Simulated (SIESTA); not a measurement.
## AlRh under changes of volume

One of the cells (13.460 Å³/atom); the others are scaled copies at fixed shape and fractional positions:

```
CELL_PARAMETERS angstrom
2.99704 0.00000 0.00000
0.00000 2.99704 0.00000
0.00000 0.00000 2.99704
ATOMIC_POSITIONS crystal
Rh 0.50000 0.50000 0.50000
Al 0.00000 0.00000 0.00000
```

The cell comes from a database or a generator and needn't be the stable form of this composition.

* Program: SIESTA 5.4.2
* Functional: PBEsol
* Potentials or basis: PseudoDojo 0.4 standard (PBEsol files)
* Basis: DZP (energy shift 0.003 Ry; two zetas on semicore shells)
* Grid cutoff: 800 Ry
* Energy shift: 0.003 Ry
* k mesh: 9 × 9 × 9
* Occupations: fermi-dirac, width 0.05 eV
* Spin: no spin polarisation

```tsv
volume (Å³/atom)	energy over the lowest point (meV/atom)	pressure (GPa)
12.404	?	?
12.668	11.51	9.6
12.932	0.06	4.5
13.460	0.00	-4.1
13.724	9.79	-7.7
13.988	25.25	-10.9
```

Question: What does the run at 12.404 Å³/atom give?

Answer: Energy over the lowest point 31.75 meV/atom; pressure 15.2 GPa.

Worked out: A Birch-Murnaghan fit of order 3 (a polynomial in V^(-2/3)) to the other rows has its minimum at 13.19 Å³/atom with B0 = V·E''(V) = 214 GPa and B' = 4.6. It gives 31.77 meV/atom at 12.404 Å³/atom, against the run's 31.75, and -dE/dV = 15.2 GPa, against 15.2.

Energies are extrapolated to zero smearing.

Caveats: the basis of atomic orbitals isn't converged, which shifts pressures, moduli and gaps.

Timing: 6 timed runs behind this (PBEsol single point; inputs of 2 atoms) needed 2.4 to 3.2 min of wall time each (median 3 min), on one thread of Intel Xeon Platinum 8259CL (Skylake/Cascade Lake). Launch command of the longest: `siesta AlRh.fdf > AlRh.out 2>&1`. The hosts were shared with other jobs.
